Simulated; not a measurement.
Geometry optimisation: input, command and trajectory.

```yaml
crystal:
  lattice:
    - [-3.7615274009, 3.3394822066, 4.3376638254]
    - [3.7615274009, 3.3394822066, -4.3376638254]
    - [-3.7615274009, -3.3394822066, -4.3376638254]
  atoms:
    - { symbol: Fe, position: [0.3459509915, 0.1073964664, 0.7706571452], spin: 4.0 }
    - { symbol: B, position: [0.332246227, 0.9990005759, 0.3339018416] }
    - { symbol: B, position: [0.6669421447, 0.9989687173, 0.6686381227] }
    - { symbol: B, position: [0.505462488, 0.7563292119, 0.2527485322] }
    - { symbol: B, position: [0.8398228973, 0.2534339775, 0.0846305412] }
    - { symbol: B, position: [0.3420619986, 0.5116780362, 0.8362214098] }
    - { symbol: B, position: [0.8465508839, 0.7645348186, 0.5829476728] }
    - { symbol: B, position: [0.1707114366, 0.2534657246, 0.415488701] }
    - { symbol: B, position: [0.6773335964, 0.5116736007, 0.1714988856] }
    - { symbol: B, position: [1.0249681346, 1.0250288386, 1.0019405036] }
    - { symbol: B, position: [1.0156957807, 0.5125097199, 0.4986935017] }
    - { symbol: B, position: [0.1834764409, 0.7645368911, 0.9198636036] }
    - { symbol: "N", position: [0.4993595841, 0.9159097129, 0.4184298823] }
    - { symbol: "N", position: [0.3414497813, 0.6765986596, 0.0032617392] }
    - { symbol: "N", position: [0.6752209761, 0.6766011277, 0.3370324159] }
    - { symbol: "N", position: [0.5049943708, 0.4324783863, 0.9311986773] }
    - { symbol: "N", position: [0.8597519258, 0.9407291342, 0.7511698144] }
    - { symbol: "N", position: [0.2903360358, 0.1324122748, 0.4883660319] }
    - { symbol: "N", position: [0.8432124287, 0.4257716771, 0.2516164362] }
    - { symbol: "N", position: [0.1914641683, 0.9407526431, 0.0828499118] }
    - { symbol: "N", position: [0.6482259574, 0.127986369, 0.8415618959] }
    - { symbol: "N", position: [1.0248831154, 0.6905877456, 0.6675846378] }
    - { symbol: "N", position: [1.0272491936, 0.1927578472, 0.1673819572] }
    - { symbol: "N", position: [0.1760526318, 0.4257891805, 0.5844399612] }
  host:
    lattice:
      - [0.0, 3.3394822066, 2.1688319127]
      - [1.253842467, 0.0, 2.1688319127]
      - [1.253842467, 3.3394822066, 0.0]
    atoms:
      - { symbol: B, position: [0.0001068738, 0.0001068738, 0.9998931262] }
      - { symbol: "N", position: [0.6665931162, 0.6665931162, 0.3334068838] }
total_charge: -1
basis:
  ecutwfc: 420
  xc_grid: 2
kpoints:
  mp_grid: { grid: [2, 2, 2], shift: [0.5, 0.5, 0.5] }
hamiltonian:
  xc: pbe
  dispersion: d3bj
scf:
  occupations: { method: gaussian, width: 0.01 }
output:
  forces: true
  stress: false
  eigenvalues: true
  populations: true
  charged_corrections:
    defect_position: [0.5, 0.24994656, 0.74994656]
    epsilon: [[6.5266, 0.0, 0.0], [0.0, 2.9802, 0.0], [0.0, 0.0, 6.5466]]
magnetization:
  spin_polarized: true
relax:
  adjacent_minimum: "off"
  f_tol: 0.025
  max_steps: 45
```

```bash
dft run input.yaml --threads 4 --pin off --max-ram 10240MiB --backend cpu --events-out ev --progress --plain --runs-dir out
```

All numbers below come from DFT PBE+D3(BJ), scalar-relativistic, plane waves, PAW.

The cell holds a point defect: Fe on a B site (a), charge −1.

Of 13 frames 8 are shown, positions in Å and forces in eV/Å; the SCF threshold varies from step to step.

```xyz
24
Lattice="-3.7615 3.3395 4.3377 3.7615 3.3395 -4.3377 -3.7615 -3.3395 -4.3377" Properties=species:S:1:pos:R:3:forces:R:3 pbc="T T T" step=1 free_energy_over_end_meV_per_atom=19.59
Fe   -3.7962   -1.0596   -2.3081    0.1834   -2.2004    0.9079
B     1.2520    3.3306   -4.3405    0.7628   -0.2859   -1.3175
B    -1.2662    3.3304   -4.3405   -0.8612   -0.1326   -0.3507
B    -0.0071    3.3697   -2.1845   -0.0150    0.0321    0.1883
B    -2.5241    3.3683    2.1765    0.2628   -0.0013    0.7196
B    -2.5075    0.0585   -4.3630   -0.9262    0.0420   -0.0004
B    -2.5013    3.4334   -2.1729   -0.3811    0.4489   -0.0295
B    -1.2516    0.0290   -2.1612   -0.3824   -0.0128    0.4601
B    -1.2682    3.3980   -0.0253    0.6863    0.0527   -0.2159
B    -3.7686    3.5000   -4.3463    0.0445   -0.0815    0.0573
B    -3.7686    3.4380    0.0195   -0.0426    0.0043   -0.1694
B    -1.2744    0.0940   -6.5105    0.3832    0.4531    0.0277
N    -0.0071    3.3289   -3.6219    0.0790    0.0685    0.1215
N     1.2484    3.3889   -1.4679    0.1271   -0.1069   -0.2601
N    -1.2626    3.3889   -1.4679   -0.1741   -0.0921   -0.3161
N    -3.7755    0.0210   -3.7247    0.3471    1.4210   -2.1190
N    -2.5209    3.5042   -3.6096    0.1394   -0.4644   -0.1222
N    -2.4310   -0.2191   -1.4333    1.3656    1.0794    2.4485
N    -2.5167    3.3975    0.7193   -0.3626    0.0803   -0.1763
N     2.5068    3.5043   -3.6095   -0.2388   -0.5216   -0.3511
N    -5.1225   -0.2182   -1.3938   -1.3619    1.0187    0.9745
N    -3.7686    3.4994   -1.4457    0.0143   -0.9460    0.0948
N    -3.7686    3.5152    2.8937   -0.0490    0.0724   -0.2489
N    -1.2590    0.0581   -3.6184    0.3993    0.0726   -0.3230
24
Lattice="-3.7615 3.3395 4.3377 3.7615 3.3395 -4.3377 -3.7615 -3.3395 -4.3377" Properties=species:S:1:pos:R:3:forces:R:3 pbc="T T T" step=3 free_energy_over_end_meV_per_atom=2.95
Fe   -3.7795   -1.1162   -2.2568    0.0229   -0.2156    0.1120
B     1.2729    3.3152   -4.3370   -0.0971    0.0319    0.0693
B    -1.2911    3.3242   -4.3350    0.1009    0.0414    0.0084
B    -0.0088    3.3835   -2.1953    0.0121   -0.0468   -0.0271
B    -2.5214    3.4112    2.1836    0.0693    0.0238   -0.0277
B    -2.5214    0.0651   -4.3789   -0.0538    0.0412   -0.0232
B    -2.5184    3.4421   -2.1756    0.0267   -0.2375    0.0280
B    -1.2595    0.0638   -2.1500   -0.0734    0.0153   -0.1223
B    -1.2546    3.4052   -0.0423    0.0241    0.0577    0.0123
B    -3.7697    3.4593   -4.3526   -0.0361   -0.0543   -0.1109
B    -3.7708    3.4323    0.0175    0.0238   -0.0593    0.1891
B    -1.2613    0.1025   -6.5145   -0.0270   -0.2401   -0.0195
N    -0.0081    3.3436   -3.6298   -0.0418   -0.0458    0.0732
N     1.2519    3.3963   -1.4868    0.0065    0.1061    0.0444
N    -1.2699    3.3967   -1.4876    0.0146    0.0920    0.0693
N    -3.7685    0.0353   -3.7492   -0.0529   -0.0038   -0.0340
N    -2.5379    3.4306   -3.6082    0.1063    0.0795    0.0188
N    -2.4025   -0.1709   -1.3790    0.0037    0.1109   -0.2396
N    -2.5141    3.4266    0.7136   -0.0630   -0.0492   -0.0758
N     2.5191    3.4202   -3.6121   -0.0324    0.1255    0.1465
N    -5.1393   -0.1536   -1.3803    0.0019    0.1288   -0.1267
N    -3.7707    3.4134   -1.4437   -0.0040    0.1813    0.0092
N    -3.7707    3.5503    2.8864   -0.0052   -0.0387    0.0308
N    -1.2643    0.0827   -3.6233    0.0741   -0.0447   -0.0043
24
Lattice="-3.7615 3.3395 4.3377 3.7615 3.3395 -4.3377 -3.7615 -3.3395 -4.3377" Properties=species:S:1:pos:R:3:forces:R:3 pbc="T T T" step=4 free_energy_over_end_meV_per_atom=1.62
Fe   -3.7795   -1.1407   -2.1747    0.0089    0.2381   -0.1405
B     1.2671    3.3523   -4.3448    0.0480    0.0512    0.0979
B    -1.2831    3.3616   -4.3448   -0.0664    0.0490    0.0752
B    -0.0088    3.3844   -2.1955   -0.0013   -0.0609    0.0556
B    -2.5156    3.4349    2.1757   -0.0192   -0.0669   -0.0313
B    -2.5295    0.0366   -4.3735    0.0358    0.0081   -0.0115
B    -2.5146    3.4074   -2.1787    0.0639   -0.0134   -0.0738
B    -1.2645    0.0850   -2.1612    0.0240   -0.0639   -0.0232
B    -1.2501    3.3787   -0.0365   -0.0354    0.0082   -0.0094
B    -3.7701    3.4378   -4.3567    0.0072   -0.0176   -0.0950
B    -3.7710    3.4173    0.0139    0.0116    0.0248    0.1362
B    -1.2651    0.0685   -6.5164   -0.0431   -0.0081   -0.0725
N    -0.0082    3.3521   -3.6277   -0.0049    0.0416   -0.0238
N     1.2494    3.3968   -1.4829    0.0010    0.0443   -0.0204
N    -1.2676    3.3974   -1.4837   -0.0019    0.0406   -0.0046
N    -3.7706   -0.0428   -3.7381   -0.0174   -0.2399   -0.0321
N    -2.5331    3.4134   -3.6136    0.0087   -0.0165    0.0936
N    -2.4216   -0.0638   -1.3947   -0.0804   -0.0428   -0.0657
N    -2.5152    3.4188    0.7074   -0.0346   -0.0517   -0.0362
N     2.5162    3.4097   -3.6143   -0.0012   -0.0034    0.1307
N    -5.1175   -0.0414   -1.3967    0.0857   -0.0315   -0.0011
N    -3.7704    3.4078   -1.4502   -0.0110    0.0878    0.0746
N    -3.7705    3.5138    2.8809   -0.0169    0.0749    0.0027
N    -1.2648    0.0736   -3.6299    0.0388   -0.0523   -0.0253
24
Lattice="-3.7615 3.3395 4.3377 3.7615 3.3395 -4.3377 -3.7615 -3.3395 -4.3377" Properties=species:S:1:pos:R:3:forces:R:3 pbc="T T T" step=6 free_energy_over_end_meV_per_atom=1.29
Fe   -3.7810   -1.0992   -2.1593    0.0075   -0.4726    0.0309
B     1.2695    3.3658   -4.3389   -0.0018   -0.0499   -0.1010
B    -1.2860    3.3747   -4.3388    0.0005   -0.0529   -0.0414
B    -0.0087    3.3882   -2.1939   -0.0015    0.0656   -0.0373
B    -2.5171    3.4327    2.1750    0.0844   -0.0047    0.0402
B    -2.5256    0.0189   -4.3799    0.0052   -0.0595    0.0058
B    -2.5147    3.4039   -2.1800   -0.1335    0.2247    0.0177
B    -1.2625    0.0823   -2.1620   -0.0839   -0.0079    0.0157
B    -1.2537    3.3611   -0.0429   -0.0212   -0.0578   -0.0028
B    -3.7700    3.4297   -4.3600   -0.0038    0.0269    0.0969
B    -3.7705    3.4127    0.0186   -0.0038    0.0255   -0.0606
B    -1.2644    0.0661   -6.5173    0.1280    0.2317    0.0172
N    -0.0083    3.3595   -3.6259   -0.0001    0.0707    0.0201
N     1.2507    3.4170   -1.4860    0.0135   -0.0468    0.0030
N    -1.2688    3.4165   -1.4867   -0.0107   -0.0452    0.0057
N    -3.7710   -0.1113   -3.7623    0.0127   -0.0587    0.0431
N    -2.5356    3.3908   -3.6107   -0.0054    0.0048   -0.0179
N    -2.4221   -0.0364   -1.3940    0.0196    0.1002    0.0747
N    -2.5148    3.3924    0.7074    0.0169    0.0376    0.0144
N     2.5186    3.3909   -3.6108    0.0093    0.0006   -0.0214
N    -5.1175   -0.0114   -1.3932   -0.0255    0.1073   -0.0111
N    -3.7703    3.4388   -1.4456    0.0032    0.0021   -0.0442
N    -3.7707    3.5293    2.8806    0.0014   -0.0805   -0.0625
N    -1.2645    0.0465   -3.6300   -0.0110    0.0388    0.0147
24
Lattice="-3.7615 3.3395 4.3377 3.7615 3.3395 -4.3377 -3.7615 -3.3395 -4.3377" Properties=species:S:1:pos:R:3:forces:R:3 pbc="T T T" step=8 free_energy_over_end_meV_per_atom=0.25
Fe   -3.7816   -1.1124   -2.0716    0.0047    0.6515   -0.2045
B     1.2675    3.4155   -4.3438    0.1165    0.0482    0.0384
B    -1.2833    3.4244   -4.3447   -0.1265    0.0510    0.0630
B    -0.0088    3.4145   -2.1955   -0.0043   -0.0138   -0.0100
B    -2.5111    3.4379    2.1696   -0.0418    0.0211    0.0585
B    -2.5292   -0.0502   -4.3807    0.0137    0.0543   -0.0837
B    -2.5141    3.4135   -2.1836    0.1393   -0.1829   -0.0397
B    -1.2678    0.0849   -2.1688    0.0427    0.0202    0.0871
B    -1.2518    3.2930   -0.0436   -0.0032    0.0547   -0.0949
B    -3.7702    3.4236   -4.3636    0.0089    0.0053    0.0636
B    -3.7705    3.3966    0.0177   -0.0087   -0.0092   -0.0693
B    -1.2651    0.0765   -6.5201   -0.1404   -0.1895   -0.0256
N    -0.0084    3.4159   -3.6263    0.0116    0.0432    0.0138
N     1.2502    3.4232   -1.4854   -0.0367   -0.0267    0.0548
N    -1.2686    3.4231   -1.4863    0.0310   -0.0251    0.0499
N    -3.7719   -0.2691   -3.7730    0.0116   -0.1128    0.0843
N    -2.5341    3.3857   -3.6143    0.0314   -0.0092   -0.0351
N    -2.4369    0.0595   -1.4027    0.0661   -0.0267    0.0090
N    -2.5131    3.3626    0.7038    0.0469    0.0273    0.0458
N     2.5179    3.3891   -3.6128   -0.0467   -0.0251   -0.0710
N    -5.1009    0.0903   -1.4037   -0.0711   -0.0341   -0.0265
N    -3.7702    3.4498   -1.4475    0.0033   -0.3001    0.1265
N    -3.7704    3.4960    2.8741    0.0000   -0.0470   -0.0569
N    -1.2667    0.0152   -3.6340   -0.0485    0.0254    0.0228
24
Lattice="-3.7615 3.3395 4.3377 3.7615 3.3395 -4.3377 -3.7615 -3.3395 -4.3377" Properties=species:S:1:pos:R:3:forces:R:3 pbc="T T T" step=10 free_energy_over_end_meV_per_atom=0.10
Fe   -3.7818   -1.1065   -2.0796   -0.0028   -0.0155   -0.0443
B     1.2679    3.4179   -4.3441    0.0332   -0.0047   -0.0724
B    -1.2839    3.4277   -4.3449   -0.0409   -0.0021   -0.0356
B    -0.0088    3.4135   -2.1960   -0.0017    0.0023   -0.0007
B    -2.5121    3.4320    2.1705    0.0380    0.0031    0.0274
B    -2.5288   -0.0444   -4.3808   -0.0181   -0.0080    0.0169
B    -2.5128    3.4116   -2.1831   -0.0684    0.0608    0.0095
B    -1.2668    0.0795   -2.1674   -0.0339    0.0024    0.0404
B    -1.2516    3.2989   -0.0439    0.0206   -0.0074    0.0093
B    -3.7700    3.4234   -4.3610    0.0048   -0.0142    0.0201
B    -3.7706    3.3975    0.0171   -0.0035    0.0025   -0.0648
B    -1.2665    0.0733   -6.5198    0.0719    0.0587    0.0128
N    -0.0083    3.4271   -3.6269    0.0062   -0.0146   -0.0055
N     1.2493    3.4162   -1.4848   -0.0082    0.0145   -0.0054
N    -1.2676    3.4169   -1.4857    0.0043    0.0128   -0.0068
N    -3.7717   -0.2587   -3.7721    0.0108   -0.0907    0.0803
N    -2.5336    3.3934   -3.6135    0.0192   -0.0060   -0.0263
N    -2.4357    0.0533   -1.4031    0.0151   -0.0272    0.0649
N    -2.5125    3.3701    0.7042    0.0277   -0.0073    0.0231
N     2.5173    3.3934   -3.6126   -0.0262   -0.0074   -0.0429
N    -5.1027    0.0831   -1.4038   -0.0159   -0.0340    0.0192
N    -3.7702    3.4357   -1.4474   -0.0011    0.0876   -0.0054
N    -3.7703    3.4814    2.8753   -0.0022    0.0025   -0.0214
N    -1.2671    0.0230   -3.6333   -0.0290   -0.0081    0.0075
24
Lattice="-3.7615 3.3395 4.3377 3.7615 3.3395 -4.3377 -3.7615 -3.3395 -4.3377" Properties=species:S:1:pos:R:3:forces:R:3 pbc="T T T" step=11 free_energy_over_end_meV_per_atom=0.02
Fe   -3.7820   -1.1019   -2.0740   -0.0013   -0.0204    0.0116
B     1.2689    3.4200   -4.3451   -0.0171   -0.0188    0.0028
B    -1.2852    3.4300   -4.3454    0.0158   -0.0183    0.0016
B    -0.0088    3.4170   -2.1970   -0.0002   -0.0083   -0.0133
B    -2.5115    3.4341    2.1710    0.0051   -0.0107   -0.0099
B    -2.5303   -0.0511   -4.3817    0.0273   -0.0286    0.0167
B    -2.5137    3.4152   -2.1829    0.0007    0.0492   -0.0062
B    -1.2674    0.0814   -2.1664   -0.0088   -0.0093   -0.0084
B    -1.2497    3.2923   -0.0448   -0.0243   -0.0317    0.0192
B    -3.7700    3.4210   -4.3607   -0.0009    0.0076   -0.0196
B    -3.7705    3.3975    0.0174   -0.0008    0.0334   -0.0105
B    -1.2656    0.0767   -6.5198   -0.0021    0.0474   -0.0099
N    -0.0082    3.4257   -3.6277   -0.0041    0.0199   -0.0030
N     1.2489    3.4221   -1.4850    0.0026    0.0056    0.0112
N    -1.2673    3.4226   -1.4859   -0.0001    0.0061    0.0127
N    -3.7713   -0.2887   -3.7751   -0.0031    0.0220   -0.0292
N    -2.5332    3.3899   -3.6138   -0.0242   -0.0096    0.0146
N    -2.4361    0.0601   -1.4025    0.0180   -0.0019   -0.0017
N    -2.5109    3.3675    0.7048    0.0064   -0.0027   -0.0139
N     2.5165    3.3894   -3.6135    0.0291   -0.0103    0.0213
N    -5.1025    0.0896   -1.4039   -0.0109   -0.0035    0.0098
N    -3.7703    3.4465   -1.4463   -0.0005   -0.0078   -0.0151
N    -3.7702    3.4822    2.8746   -0.0012   -0.0063    0.0255
N    -1.2685    0.0201   -3.6329   -0.0054   -0.0031   -0.0063
24
Lattice="-3.7615 3.3395 4.3377 3.7615 3.3395 -4.3377 -3.7615 -3.3395 -4.3377" Properties=species:S:1:pos:R:3:forces:R:3 pbc="T T T" step=13 free_energy_over_end_meV_per_atom=0.00
Fe   -3.7817   -1.0995   -2.0739    0.0002   -0.0051   -0.0159
B     1.2688    3.4197   -4.3447    0.0153    0.0044    0.0158
B    -1.2852    3.4295   -4.3449   -0.0156    0.0045    0.0167
B    -0.0088    3.4179   -2.1968   -0.0002    0.0090   -0.0040
B    -2.5118    3.4312    2.1705   -0.0092   -0.0017    0.0038
B    -2.5292   -0.0534   -4.3817    0.0009    0.0057   -0.0067
B    -2.5135    3.4184   -2.1829   -0.0003    0.0133    0.0022
B    -1.2671    0.0791   -2.1669    0.0089   -0.0026    0.0050
B    -1.2506    3.2896   -0.0447   -0.0002    0.0062   -0.0084
B    -3.7700    3.4212   -4.3610    0.0006   -0.0118    0.0096
B    -3.7705    3.3992    0.0165   -0.0009   -0.0035   -0.0012
B    -1.2658    0.0797   -6.5201    0.0001    0.0114    0.0027
N    -0.0083    3.4305   -3.6277    0.0003   -0.0142    0.0063
N     1.2491    3.4227   -1.4848    0.0004   -0.0030    0.0003
N    -1.2674    3.4233   -1.4855    0.0002   -0.0033    0.0012
N    -3.7712   -0.2870   -3.7760    0.0005   -0.0149    0.0080
N    -2.5338    3.3898   -3.6132    0.0089    0.0010   -0.0105
N    -2.4348    0.0592   -1.4020   -0.0074    0.0014   -0.0033
N    -2.5112    3.3646    0.7043   -0.0043    0.0079    0.0025
N     2.5171    3.3890   -3.6129   -0.0094    0.0009   -0.0114
N    -5.1039    0.0878   -1.4031    0.0071    0.0003   -0.0047
N    -3.7703    3.4490   -1.4468    0.0000   -0.0135    0.0031
N    -3.7702    3.4798    2.8749   -0.0001   -0.0004   -0.0121
N    -1.2681    0.0178   -3.6333    0.0038    0.0079    0.0009
```

Time: 96 s on 4 threads of Arm Neoverse V1 (shared host), peak memory 0.73 GiB.

Only parallel moments were tried here. An atom lies near a switch of its D3 coefficient C6 between reference coordination numbers, so the dispersion energy changes steeply there and can make or shift the minimum.